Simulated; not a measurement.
# Ta2C: straining the crystal, biaxial strain in the a-b plane

One table from this session's results is given with a row withheld; the runs are named, their logs left out.

Method: DFT PBE, scalar-relativistic, plane waves, PAW.

2 further runs of the same task are left out: 2 set aside as unsound or not needed.

## The starting structure

The structure is trigonal, space group P-3m1 (No. 164). The conventional cell has a = 3.122 Å, b = 3.122 Å, c = 4.962 Å, α = 90.00°, β = 90.00°, γ = 120.00°. Around Ta (site symmetry 3m) lie 3 C at 2.20 Å. Around C (site symmetry -3m) lie 6 Ta at 2.20 Å.

Structure file:

```xyz
3
Lattice="3.1216 0.0000 0.0000 -1.5608 2.7034 0.0000 0.0000 0.0000 4.9616" Properties=species:S:1:pos:R:3 pbc="T T T"
Ta    0.0000    1.8023    1.2547
Ta    1.5608    0.9011    3.7069
C     0.0000    0.0000    0.0000
```

This cell was relaxed beforehand with the same method: volume 13.96 Å³/atom, gap on the mesh none (metal).

The unstrained cell was computed beforehand with the same settings: E(σ→0) = -20117.2972 eV for 3 atoms, gap none (metal).

The first run:

The input, input.yaml:

```yaml
crystal:
  lattice:
    - [3.0903950141, 0.0, 0.0]
    - [-1.5451975071, 2.67636059, 0.0]
    - [0.0, 0.0, 4.9913778481]
  atoms:
    - { symbol: Ta, position: [0.3333333333, 0.6666666667, 0.2528876] }
    - { symbol: Ta, position: [0.6666666667, 0.3333333333, 0.7471124] }
    - { symbol: C, position: [0.0, 0.0, 0.0] }
basis:
  ecutwfc: 420
kpoints:
  mp_grid: { grid: [15, 15, 8] }
hamiltonian:
  xc: pbe
scf:
  occupations: { method: gaussian, width: 0.1 }
output:
  forces: true
  stress: true
  eigenvalues: true
relax:
  adjacent_minimum: "off"
  f_tol: 0.008
  max_steps: 40
  cell: { stress_tol: 0.05, fix: [a, b, gamma] }
```

Among the steps run: Strain -1.0 %; Strain +1.0 %; At -2.0 %; Strain +2.0 %; The cell strained by -3.0 %; Strain +3.0 %.

One of the session's tables, all rows but one given; the rest of the session is left out.

It belongs to the step «Energy and stress against strain (a metal throughout)». Lengths are those of the vectors of the cell that was run; stresses in GPa:

```
strain (%)  ΔE (meV/atom)  a (Å)  b (Å)  c (Å)
      -3.0           46.5  3.028  3.028  5.050
      -2.0           20.2  3.059  3.059  5.020
      -1.0              ?      ?      ?      ?
      +0.0            0.0  3.122  3.122  4.962
      +1.0            4.8  3.153  3.153  4.935
      +2.0           18.4  3.184  3.184  4.908
      +3.0           40.0  3.215  3.215  4.882
```

Q: Estimate the row for strain (%) = -1.0 from the others.

Worked estimate for «ΔE (meV/atom)». A straight line through the neighbours (-2.0, 20.2) and (0.0, 0.0) gives 20.2 + (0.0 − 20.2) × (-1.0 + 2.0) / (0.0 + 2.0) = 10.1; a parabola fitted to 4 rows on both sides gives 4.9.

**Answer.** ΔE (meV/atom): 4.9; a (Å): 3.090; b (Å): 3.090; c (Å): 4.990. In «ΔE (meV/atom)» the line misses by +5.2 and the parabola by 0.0.

ΔE is over the unstrained cell. Stress in GPa, positive in compression, on the Cartesian axes of the input. 

Wall-clock times with 3 atoms in the input: PBE single point, 5.8 s; PBE cell relaxation (7 runs), 30 to 67 s each. They ran on one thread of Intel Xeon Platinum 8488C (Sapphire Rapids), where recorded. Launch command of the longest: `dft run input.yaml --threads 1 --pin off --max-ram 3072MiB --backend cpu --events-out ev --progress --plain --runs-dir out`. Each time covers all that its run computed. Some hosts were shared, and the program was a development build.
